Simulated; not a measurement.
Input for the program (plane-wave DFT, PAW):

```yaml
crystal:
  lattice:
    - [3.297370139, 0.0, 0.0]
    - [0.0, 3.297370139, 0.0]
    - [0.0, 0.0, 3.297370139]
  atoms:
    - { symbol: Hf, position: [0.0, 0.0, 0.0] }
    - { symbol: Pd, position: [0.5, 0.5, 0.5] }
basis:
  ecutwfc: 420
kpoints:
  mp_grid: { grid: [12, 12, 12] }
hamiltonian:
  xc: pbe
scf:
  occupations: { method: gaussian, width: 0.1 }
output:
  forces: true
  stress: true
  eigenvalues: true
```

Command:
```bash
dft run input.yaml --threads 1 --pin off --max-ram 2560MiB --backend cpu --events-out ev --progress --plain --runs-dir out
```

Computed with DFT PBE, scalar-relativistic, plane waves, PAW.

Abridged output (iterations and final results):

```
SCF iter   1: F=—  HF=-22695.397289 eV  |F-HF|=—  |Δ(HF+E_count)|=         —  Δρ=1.91e-3  dr2=6.33e-4  ethr=1.77e-3  ⟨swp⟩=5.5  Hψ=8791  notcnv=0
SCF iter   2: F=—  HF=-22695.397902 eV  |F-HF|=—  |Δ(HF+E_count)|=   6.14e-4  Δρ=1.20e-3  dr2=2.93e-4  ethr=1.44e-6  ⟨swp⟩=2.6  Hψ=4622  notcnv=0
SCF iter   3: F=—  HF=-22695.397977 eV  |F-HF|=—  |Δ(HF+E_count)|=   7.41e-5  Δρ=2.39e-4  dr2=1.60e-5  ethr=6.67e-7  ⟨swp⟩=2.5  Hψ=3187  notcnv=0
SCF iter   4: F=—  HF=-22695.397986 eV  |F-HF|=—  |Δ(HF+E_count)|=   9.14e-6  Δρ=1.20e-4  dr2=1.93e-6  ethr=3.65e-8  ⟨swp⟩=2.0  Hψ=4009  notcnv=0
SCF iter   5: F=—  HF=-22695.397986 eV  |F-HF|=—  |Δ(HF+E_count)|=   6.01e-8  Δρ=5.45e-5  dr2=4.21e-7  ethr=4.39e-9  ⟨swp⟩=2.3  Hψ=3670  notcnv=0
SCF iter   6: F=-22695.397986 eV  HF=-22695.397986 eV  |F-HF|=7.19e-9  |Δ(HF+E_count)|=   1.23e-7  Δρ=1.99e-5  dr2=6.03e-8  ethr=2.27e-10  ⟨swp⟩=5.8  Hψ=9264  notcnv=0
SCF 1 converged in 6 iterations: F = -22695.397986 eV  dr2 = 6.03e-8
SCF converged after 6 iterations
Free energy (F): -22695.397986 eV
Harris-Foulkes:  -22695.397986 eV  (|F-HF|=7.19e-9)
Internal energy: -22695.385079 eV  (E = F + TS)
E sigma→0 (E₀):  -22695.391532 eV
Entropy (-TS):   -0.012907 eV (-6.454 meV/atom)
Fermi energy:    21.319562 eV
--- Per-component energies (eV) ---
  E_band       = -73.617414
  E_kinetic    = 938.136134
  E_local      = -6648.783936  (includes V_loc(G=0)·N_el)
  E_nonlocal   = -1029.436395
  E_hartree    = 3026.050348
  E_xc         = -470.086869
  E_vxc        = -479.565608  (∫ρ·V_xc dr)
  E_paw        = -10677.047710  (= ΣΔE_a)
  E_vpaw       = 1093.926828  (= ΣTr[D̂ρ^β])
  E_aug_tail   = 0.000212  (compensation charges beyond the density's cutoff)
  E_ewald      = -7834.216863
  E_smearing   = -0.012907  (= −TS)
--- Forces (eV/Å), atoms counted from 1 ---
  atom   1  Hf     0.00000000     0.00000000     0.00000000
  atom   2  Pd     0.00000000     0.00000000     0.00000000
--- Stress (GPa, compression-positive) ---
        4.805059       0.000000       0.000000
        0.000000       4.805059       0.000000
        0.000000       0.000000       4.805059
  P = ⅓ Tr σ = 4.8051 GPa (48.051 kbar)
--- Band table (eV; the first three rows and the last of 84) ---
  k-point 0: bands = ["-63.9114", "-41.1865", "-29.6181", "-29.6181", "-29.6181", "-9.7064", "-9.7064", "-9.7064", "8.8713", "8.8713", "8.8713", "8.8783", "8.8783", "8.8783", "8.8929", "13.2543", "15.9738", "15.9738", "18.0034", "18.0034", "18.0034", "22.0677", "22.0677", "25.8353", "25.8353", "25.8353", "28.6291"]
  k-point 1: bands = ["-63.9113", "-41.1858", "-29.6198", "-29.6179", "-29.6179", "-9.7276", "-9.7052", "-9.7052", "8.8701", "8.8719", "8.8719", "8.8760", "8.8787", "8.8787", "8.8921", "13.3920", "16.0269", "16.0550", "17.9903", "17.9903", "18.0263", "21.9692", "22.0999", "25.3378", "25.3378", "25.7817", "28.1503"]
  k-point 2: bands = ["-63.9111", "-41.1838", "-29.6245", "-29.6174", "-29.6174", "-9.7851", "-9.7020", "-9.7020", "8.8670", "8.8698", "8.8728", "8.8728", "8.8809", "8.8809", "8.8899", "13.7927", "16.1800", "16.2771", "17.9562", "17.9562", "18.0901", "21.6928", "22.1357", "24.4440", "24.4440", "25.6351", "27.1667"]
  k-point 83: bands = ["-63.9074", "-41.1513", "-29.6407", "-29.6407", "-29.6407", "-9.9470", "-9.9470", "-9.9470", "8.8646", "8.8646", "8.8646", "8.8706", "8.8927", "8.8927", "8.8927", "17.0860", "17.0860", "17.0860", "19.0671", "19.0671", "19.1498", "19.1498", "19.1498", "26.2099", "26.8363", "26.8363", "29.0797"]
```

The run converged.

It took 3.6 s on 1 thread of Intel(R) Xeon(R) Platinum 8375C CPU @ 2.90GHz (Ice Lake) (shared host), peak memory 0.43 GiB.

Spin–orbit coupling is left out, which can shift energies with elements as heavy as these.